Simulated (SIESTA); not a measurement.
**Ca3SnO in SIESTA: convergence with Tolerance**

Input of the first run (Tolerance 0.1); the others differ in this setting and in those tied to it:

The input Ca3SnO.fdf:

```
SystemName                      Ca3SnO
SystemLabel                     Ca3SnO
NumberOfSpecies                 3
NumberOfAtoms                   5
%block ChemicalSpeciesLabel
  1  50 Sn
  2  20 Ca
  3   8 O
%endblock ChemicalSpeciesLabel

LatticeConstant                 1.0 Ang
%block LatticeVectors
     4.8340000000     0.0000000000     0.0000000000
     0.0000000000     4.8340000000     0.0000000000
     0.0000000000     0.0000000000     4.8340000000
%endblock LatticeVectors
AtomicCoordinatesFormat         Fractional
%block AtomicCoordinatesAndAtomicSpecies
     0.0023990000     0.0006690000    -0.0048350000  1  Sn
     0.5089520000     0.4978290000    -0.0069710000  2  Ca
     0.5077100000    -0.0030820000     0.4987300000  2  Ca
    -0.0071810000     0.4902580000     0.4926480000  2  Ca
     0.5026180000     0.4975580000     0.4965270000  3  O
%endblock AtomicCoordinatesAndAtomicSpecies

%block kgrid.MonkhorstPack
    4   0   0  0.0
    0   4   0  0.0
    0   0   4  0.0
%endblock kgrid.MonkhorstPack
XC.Functional                   GGA
XC.Authors                      PBE
PAO.BasisSize                   DZP
PAO.EnergyShift                 0.002 Ry
Mesh.Cutoff                     800 Ry
OccupationFunction              FD
ElectronicTemperature           0.05 eV
MaxSCFIterations                120
SCF.MustConverge                false
SCF.Mixer.Method                Pulay
SCF.Mixer.Weight                0.25
SCF.Mixer.History               8
SCF.DM.Tolerance                1.0e-01
SCF.H.Tolerance                 1.0e+00 eV
WriteForces                     true
Charge.Mulliken                 end
%block PAO.Basis
  Ca 5
  n=3 0 1
    3.662
  n=4 0 2
    9.500 0.000
  n=3 1 1
    4.240
  n=4 1 1
    9.500
  n=3 2 1
    7.000
%endblock PAO.Basis
```

Potentials or basis: PseudoDojo 0.4 standard (PBE files), DZP (energy shift 0.002 Ry; d shell added on Ca).

Command:

```sh
$ siesta < Ca3SnO.fdf > Ca3SnO.out 2>&1
```

The cell isn't the ideal one: atoms moved at random, drawn with an rms of 0.05 Å.

Hardware: 1 thread of Arm Neoverse V2, with other jobs on the host.

Q: The values tried are 0.1, 0.01, 0.001, 0.0001, 1e-05, 1e-06, loosest first. From which on does the energy stay within 1 meV/atom of the tightest run that finished?

A: From 0.01 on.

| Tolerance | energy less the tightest run, at zero smearing (meV/atom) | pressure (GPa) | largest force (eV/Å) | SCF cycles | CPU time (s) | peak memory (GiB) |
| --- | --- | --- | --- | --- | --- | --- |
| 0.1 | 1.60 | 0.81 | 0.479 | 3 | 94 | 0.76 |
| 0.01 | 0.00 | 0.59 | 0.477 | 7 | 140 | 0.76 |
| 0.001 | 0.00 | 0.59 | 0.477 | 8 | 150 | 0.76 |
| 0.0001 | 0.00 | 0.59 | 0.477 | 10 | 170 | 0.77 |
| 1e-05 | 0.00 | 0.59 | 0.477 | 12 | 190 | 0.76 |
| 1e-06 | 0.00 | 0.59 | 0.477 | 15 | 220 | 0.77 |

Against the tightest run, the pressure stays within 0.1 GPa from 0.01 on; the largest force stays within 0.005 eV/Å from 0.1 on. The tightest run that finished is the yardstick and may itself not be fully converged.

Caveat, for the tightest run too: semicore shells carry a single zeta, which can move pressures by several GPa and volumes by a few percent; the basis of atomic orbitals isn't converged, which shifts pressures, moduli and gaps.
